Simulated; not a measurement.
# Zr2Cu (I4/mmm): equation of state

How stiff is Zr2Cu in PBE, and what volume does it want? The cell is scaled to several volumes.

All numbers are computed with an electronic-structure code; they aren't measurements. Logs are shortened: lines on timing, memory, paths and dates and some standing lists are left out, and cuts for length are marked.

### Step 1. The structure

The structure is tetragonal, space group I4/mmm (No. 139). The conventional cell has a = 3.222 Å, b = 3.222 Å, c = 11.178 Å, α = 90.00°, β = 90.00°, γ = 90.00°. Around Zr (site symmetry 4mm) lie 4 Cu at 2.85 Å and 8 Zr at 3.13 to 3.22 Å. Around Cu (site symmetry 4/mmm) lie 8 Zr at 2.85 Å and 4 Cu at 3.22 Å.

The cell comes from a database or a generator and needn't be the stable form of this composition.

### Step 2. Single point, PBE, 18.18 Å³/atom (volume scaled by 0.94)

The input, input.yaml:

```yaml
crystal:
  lattice:
    - [-1.5779526367, 1.5779526367, 5.4749830291]
    - [1.5779526367, -1.5779526367, 5.4749830291]
    - [1.5779526367, 1.5779526367, -5.4749830291]
  atoms:
    - { symbol: Zr, position: [0.65372506, 0.65372506, 0.0] }
    - { symbol: Zr, position: [0.34627494, 0.34627494, 0.0] }
    - { symbol: Cu, position: [0.0, 0.0, 0.0] }
hamiltonian:
  xc: pbe
  pseudopotentials: { kind: paw }
kpoints:
  mp_grid: { grid: [12, 12, 12] }
scf:
  occupations: { method: fermi_dirac, width: 0.05 }
output:
  forces: true
  stress: true
  eigenvalues: true
  write_density: true
  write_potential: true
  elf: true
  volumetric_format: npy
```

Potentials or basis: built-in PAW.

Launch:

```console
$ dft run input.yaml --threads 2 --pin off --max-ram 5120MiB --backend cpu --events-out ev --progress --plain --runs-dir out
```

Log:

```text
Warning: RAYON_NUM_THREADS=2 ignored (pool sized by the plan → 2); use --threads N
basis.fft_grid_basis auto: the FFT boxes are laid along the combinations [[1, -1, 0], [0, 1, 0], [1, 0, 1]] of the cell's own vectors, 4.463, 5.912 and 3.156 Å long. The dense box has 30×40×24 points. Along the cell's own vectors, as sized, it would have 40×40×40, 2.22 times as many. Of the 16 symmetry operations that the crystal satisfies within crystal.symmetry.tolerance (time reversal apart; of a slab, those that keep its plane) the dense box along the cell's own vectors carries 16, and the one as laid loses 14 of those. basis.fft_grid_basis: typed keeps the cell's own vectors: state it where this run's energies or levels are differenced outside the engine with another run's, or held beside a run that keeps those vectors. Those combinations have planes normal to reciprocal vector 3, as the cell's own vectors have. Each planar average written beside output.write_density, output.write_potential has a row for each plane of the box: 24. The volumetric files lie along those combinations, not along the cell's own vectors: a cube or XSF file states them, and fields.json those of NumPy files.
Engine: dft, aarch64-unknown-linux-gnu
Pseudopotentials: kind: paw
Pseudopotential: Zr, paw, valence charge 12, recommended cutoff 420 eV (normal), Zr.paw
Pseudopotential: Cu, paw, valence charge 19, recommended cutoff 420 eV (normal), Cu.paw
Functional definition: PBE
  parameter kappa = 0.804
  parameter beta = 0.06672455060314922
  exchange = pbe_x(kappa = kappa, mu = beta*pi^2/3)
  correlation = pbe_c(beta = beta)
Crystal: 3 atoms, lattice volume = 54.529 Å³
Basis set: ecut = 420 eV, 1079 PW (Γ), FFT grids on a1−a2, a2, a1+a3, exchange–correlation on 60×80×48 points (8 copies of the dense FFT grid, shifted against one another)
Bands: 26, of which v1, the nominal top of the filled ones, is band 22 counted from 1 (21 counted from 0)
Symmetry: 16 space group operations
Space group: I4/mmm (ITA 139), of the structure as read, at distance tolerance 3.8e-5 Å
k-points: 163 of 1728
Non-local potential: Zr, projectors of the file, l = 0: 3, l = 1: 2, l = 2: 2, l = 3: 2
Non-local potential: Cu, projectors of the file, l = 0: 3, l = 1: 2, l = 2: 3, l = 3: 1
PAW form: soft (Blöchl's): semilocal exchange-correlation on the pseudo side does not see the compensation charge
PAW one-centre angular grid: Zr, 590 points (default); XC on 64 Gauss nodes
PAW one-centre angular grid: Cu, 590 points (default); XC on 64 Gauss nodes
Initial density: superposition of atomic densities (neutral atoms: chi_scale 0, normalization atom), corrected by the library's trained network
Initial wavefunctions: pseudopotential atomic-orbital guess
Functional: x = pbe(κ = 0.804, μ = 0.2195149727645171), c = pbe(β = 0.06672455060314922)
SCF iter   1: F=—  HF=-14993.191051 eV  |F-HF|=—  |Δ(HF+E_count)|=         —  Δρ=5.24e-3  dr2=1.95e-2  ethr=1.77e-3  ⟨swp⟩=4.0  Hψ=14481  notcnv=0
preconditioner: auto → Kerker (q_TF=auto, 2.622 Å⁻¹)  [metal: Δε(μ)=0.008 eV  Ē_g=13.577 eV  σ=0.050 eV  W_gap=0.04  n_scr=12 (ndim 8)  ℏωp=28.0 eV  f_vac=0.000  D(μ)=1.75/eV (n_scr^D=12)]
SCF iter   2: F=—  HF=-14993.190120 eV  |F-HF|=—  |Δ(HF+E_count)|=   9.31e-4  Δρ=3.15e-3  dr2=8.00e-3  ethr=4.55e-5  ⟨swp⟩=1.1  Hψ=5563  notcnv=0
SCF iter   3: F=—  HF=-14993.189363 eV  |F-HF|=—  |Δ(HF+E_count)|=   7.56e-4  Δρ=6.44e-4  dr2=2.64e-4  ethr=1.86e-5  ⟨swp⟩=2.2  Hψ=5946  notcnv=0
SCF iter   4: F=—  HF=-14993.189325 eV  |F-HF|=—  |Δ(HF+E_count)|=   3.87e-5  Δρ=5.10e-4  dr2=8.95e-5  ethr=6.13e-7  ⟨swp⟩=2.0  Hψ=6772  notcnv=0
SCF iter   5: F=—  HF=-14993.189315 eV  |F-HF|=—  |Δ(HF+E_count)|=   9.60e-6  Δρ=1.01e-4  dr2=4.51e-6  ethr=2.08e-7  ⟨swp⟩=2.0  Hψ=5145  notcnv=0
SCF iter   6: F=—  HF=-14993.189314 eV  |F-HF|=—  |Δ(HF+E_count)|=   6.62e-7  Δρ=1.88e-5  dr2=2.01e-7  ethr=1.05e-8  ⟨swp⟩=2.0  Hψ=5725  notcnv=0
SCF iter   7: F=-14993.189314 eV  HF=-14993.189314 eV  |F-HF|=3.47e-9  |Δ(HF+E_count)|=   3.74e-8  Δρ=2.81e-6  dr2=4.55e-9  ethr=2.33e-10  ⟨swp⟩=7.1  Hψ=24843  notcnv=0
SCF 1 converged in 7 iterations: F = -14993.189314 eV  dr2 = 4.55e-9
SCF converged after 7 iterations
Free energy (F): -14993.189314 eV
Harris-Foulkes:  -14993.189314 eV  (|F-HF|=3.47e-9)
Internal energy: -14993.174898 eV  (E = F + TS)
E sigma→0 (E₀):  -14993.182106 eV
Entropy (-TS):   -0.014417 eV (-4.806 meV/atom)
Fermi energy:    15.818094 eV
--- Per-component energies (eV) ---
  E_band       = -538.880850
  E_kinetic    = 970.302530
  E_local      = -6300.784010  (includes V_loc(G=0)·N_el)
  E_nonlocal   = 545.628328
  E_hartree    = 2676.082728
  E_xc         = -415.063488
  E_vxc        = -500.348839  (∫ρ·V_xc dr)
  E_paw        = -7567.249586  (= ΣΔE_a)
  E_vpaw       = -605.846174  (= ΣTr[D̂ρ^β])
  E_aug_tail   = 0.000312  (compensation charges beyond the density's cutoff)
  E_ewald      = -4902.091711
  E_smearing   = -0.014417  (= −TS)
  E_closure    = -0.000000  (closes the sum)
  Σ components = -14993.189314   (vs F -14993.189314, Δ=0.00e0)
--- Forces (eV/Å), atoms counted from 1 ---
  atom   1  Zr     0.00000000     0.00000000     0.00076427
  atom   2  Zr     0.00000000    -0.00000000    -0.00076427
  atom   3  Cu     0.00000000     0.00000000     0.00000000
  max |Σ_I F_I| component: 1.08e-19 eV/Å
--- Stress (GPa, compression-positive) ---
        8.695402      -0.000000       0.000000
       -0.000000       8.695402       0.000000
        0.000000      -0.000000       8.700343
  P = ⅓ Tr σ = 8.6970 GPa (86.970 kbar)
--- Band table (eV; the first three rows and the last of 163) ---
  k-point 0: bands = ["-97.3873", "-54.7688", "-54.7688", "-54.6988", "-32.8972", "-32.7289", "-11.3040", "-10.7178", "-10.7178", "-10.5117", "-10.4651", "-10.4651", "8.8194", "11.7270", "11.8782", "12.4806", "12.5276", "12.5276", "12.6390", "13.8912", "15.5666", "16.1252", "17.8457", "17.8457", "17.9887", "18.6256"]
  k-point 1: bands = ["-97.3873", "-54.7690", "-54.7690", "-54.6987", "-32.8844", "-32.7263", "-11.2863", "-10.7767", "-10.7604", "-10.5192", "-10.4964", "-10.4797", "9.0934", "11.7792", "11.9546", "12.3788", "12.4781", "12.5924", "12.9007", "14.1099", "15.3716", "16.1650", "17.3047", "17.4881", "17.6989", "18.5870"]
  k-point 2: bands = ["-97.3872", "-54.7697", "-54.7697", "-54.6986", "-32.8493", "-32.7193", "-11.2446", "-10.8752", "-10.8751", "-10.6538", "-10.5809", "-10.4522", "9.8375", "11.9307", "12.1336", "12.3186", "12.3777", "12.4468", "13.6401", "14.6297", "14.8905", "16.1750", "17.0151", "17.0378", "17.4482", "17.8680"]
  k-point 162: bands = ["-97.3873", "-54.7688", "-54.7688", "-54.6988", "-32.8829", "-32.7438", "-11.1206", "-10.7310", "-10.7310", "-10.7116", "-10.4510", "-10.4510", "9.8552", "11.2352", "11.5798", "11.5913", "12.5310", "12.5310", "12.6429", "14.3084", "14.8314", "15.8844", "16.8629", "16.8629", "18.8481", "19.4688"]
```

rho_z.tsv:

```text
# z_ang	rho[e/angstrom^3]
# format = dft-planar-average/11
# lattice	-1.577952637	1.577952637	5.474983029
# lattice	1.577952637	-1.577952637	5.474983029
# lattice	1.577952637	1.577952637	-5.474983029
# sites	3
# site	40	0.000000000	0.000000000	7.158267218
# site	40	0.000000000	0.000000000	3.791698840
# site	29	0.000000000	0.000000000	0.000000000
0.000000	1.802440e0
0.246346	1.722474e0
0.492692	1.514916e0
0.739038	1.251176e0
0.985384	9.941054e-1
1.231729	7.743974e-1
[... 16 lines left out ...]
5.419610	1.514916e0
5.665956	1.722474e0
```

v_z.tsv:

```text
# z_ang	v_es[eV]	v_tot[eV]
# format = dft-planar-average/11
# xc	pbe
# density_cutoff_ev	1680
# datasets	Zr=:simpson_from_first_knot:soft	Cu=:simpson_from_first_knot:soft
# lattice	-1.577952637	1.577952637	5.474983029
# lattice	1.577952637	-1.577952637	5.474983029
# lattice	1.577952637	1.577952637	-5.474983029
# sites	3
# site	40	0.000000000	0.000000000	7.158267218
# site	40	0.000000000	0.000000000	3.791698840
# site	29	0.000000000	0.000000000	0.000000000
0.000000	-1.421917e0	-1.491018e1
0.246346	-1.155423e0	-1.458849e1
0.492692	-3.697058e-1	-1.363733e1
0.739038	8.953595e-1	-1.209912e1
0.985384	2.573703e0	-1.005088e1
1.231729	4.563448e0	-7.616212e0
[... 16 lines left out ...]
5.419610	-3.697058e-1	-1.363733e1
5.665956	-1.155423e0	-1.458849e1
```

Run time: 8.6 s. Hardware: 2 threads of Arm Neoverse V1, shared host; peak memory 0.47 GiB.

What came out:

| Quantity | Value |
| --- | --- |
| Free energy | -14993.1893 eV |
| Pressure | 8.7 GPa |
| Band gap on the k mesh | none (metal or under the smearing width) |

### Step 3. Single point, PBE, 18.56 Å³/atom (volume scaled by 0.96)

The input, input.yaml:

```yaml
crystal:
  lattice:
    - [-1.5890653454, 1.5890653454, 5.5135405179]
    - [1.5890653454, -1.5890653454, 5.5135405179]
    - [1.5890653454, 1.5890653454, -5.5135405179]
  atoms:
    - { symbol: Zr, position: [0.65372506, 0.65372506, 0.0] }
    - { symbol: Zr, position: [0.34627494, 0.34627494, 0.0] }
    - { symbol: Cu, position: [0.0, 0.0, 0.0] }
hamiltonian:
  xc: pbe
  pseudopotentials: { kind: paw }
kpoints:
  mp_grid: { grid: [12, 12, 12] }
scf:
  occupations: { method: fermi_dirac, width: 0.05 }
output:
  forces: true
  stress: true
  eigenvalues: true
```

Potentials or basis: built-in PAW.

Launch:

```console
$ dft run input.yaml --threads 2 --pin off --max-ram 5120MiB --backend cpu --events-out ev --progress --plain --runs-dir out
```

Run time: 5.8 s. Hardware: 2 threads of Arm Neoverse V1, shared host; peak memory 0.47 GiB.

It converged, with:

- Free energy: -14993.2417 eV
- Pressure: 5.8 GPa
- Largest force: 0.021 eV/Å
- Band gap on the k mesh: none (metal or under the smearing width)

### Step 4. Single point, PBE, 18.95 Å³/atom (volume scaled by 0.98)

input.yaml, as its differences from that of step 3:

```diff
@@ -2,5 +2,5 @@
   lattice:
-    - [-1.5890653454, 1.5890653454, 5.5135405179]
-    - [1.5890653454, -1.5890653454, 5.5135405179]
-    - [1.5890653454, 1.5890653454, -5.5135405179]
+    - [-1.600024763, 1.600024763, 5.5515661369]
+    - [1.600024763, -1.600024763, 5.5515661369]
+    - [1.600024763, 1.600024763, -5.5515661369]
   atoms:
@@ -20 +20,5 @@
   eigenvalues: true
+  write_density: true
+  write_potential: true
+  elf: true
+  volumetric_format: npy
```

Launch:

```console
$ dft run input.yaml --threads 2 --pin off --max-ram 5120MiB --backend cpu --events-out ev --progress --plain --runs-dir out
```

It took 9 s on 2 threads of Arm Neoverse V1, shared host; peak memory 0.48 GiB.

The run converged. Its results:

* Free energy: -14993.2742 eV
* Pressure: 3.2 GPa
* Largest force: 0.042 eV/Å
* Band gap on the k mesh: none (metal or under the smearing width)

(Part 1 of 2 ends here.)
